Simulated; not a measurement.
## Te on a N site in GaN

All numbers below come from an electronic-structure code, DFT PBE, scalar-relativistic, plane waves, PAW. Settings: 420 eV cutoff, 3×3×3 k-mesh, Gaussian smearing of 0.01 eV, collinear spin in charge 0 alone.

Host crystal, relaxed:

```
CELL_PARAMETERS angstrom
3.21837 0.00000 0.00000
-1.60919 2.78719 0.00000
0.00000 0.00000 5.24317
ATOMIC_POSITIONS crystal
Ga 0.66667 0.33333 0.49913
Ga 0.33333 0.66667 0.99913
N 0.66667 0.33333 0.87587
N 0.33333 0.66667 0.37587
```

Supercell of 16 atoms, rows in host cell vectors: 0 0 1; 2 2 0; -2 0 0. Atoms relax at the host's cell from a start displaced at random by 0.06 Å near the defect, so other minima may exist. The cell is small, so energies carry finite-size errors of tenths of an eV. The host's Kohn–Sham gap is 1.71 eV. Atoms are taken from and returned to the elements' standard states. Charged cells are corrected for image charges with the computed static dielectric tensor (mean 10.9) and aligned with the host's potential at far atoms (alignment terms reach 1.63 eV; the program doubts the alignment in some charges, where it is up to 1.63 eV). No band-filling term is added, and the Fermi level counts from the host's valence band top.

Spin-orbit coupling is left out, which matters for the bands and energies of heavy elements. Starting moments were lost in some runs.

Defect: Te on a N site set at (0.667, 0.333, 0.876) of the host cell. In charges +1, 0 some atom moved by up to 0.7 Å, so the relaxed defect can differ in kind from the start. Before relaxation its nearest neighbours are 3 Ga at 1.97 Å, 1 Ga at 1.98 Å.

```json
{"charge": "+1", "E_f at the valence band top (eV)": "4.59", "over the neutral state (eV)": "-2.44", "moment (μB)": "0.00", "largest move (Å)": "0.75", "atoms near the site": "3 Ga at 2.39 Å, 1 Ga at 2.45 Å"}
{"charge": "0", "E_f at the valence band top (eV)": "7.03", "over the neutral state (eV)": "0.00", "moment (μB)": "0.11", "largest move (Å)": "0.65", "atoms near the site": "3 Ga at 2.43 Å, 1 Ga at 2.49 Å"}
```

Among the charges computed the stable one is +1 at the valence band top and stays so across the gap. In charge 0 the extra carrier would gain by moving to a band edge of the host, so it isn't bound in the gap. In charge 0 the cell has partly filled bands: a level of the defect may be part filled, the carrier may sit in the host's bands, or levels may cross between the k points, so transitions that involve it are doubtful. Fractional moments come from partly filled bands of the small cell.

Cost: 3 runs of about 32 core-minutes in all, on AMD EPYC (Zen 3) (shared hosts).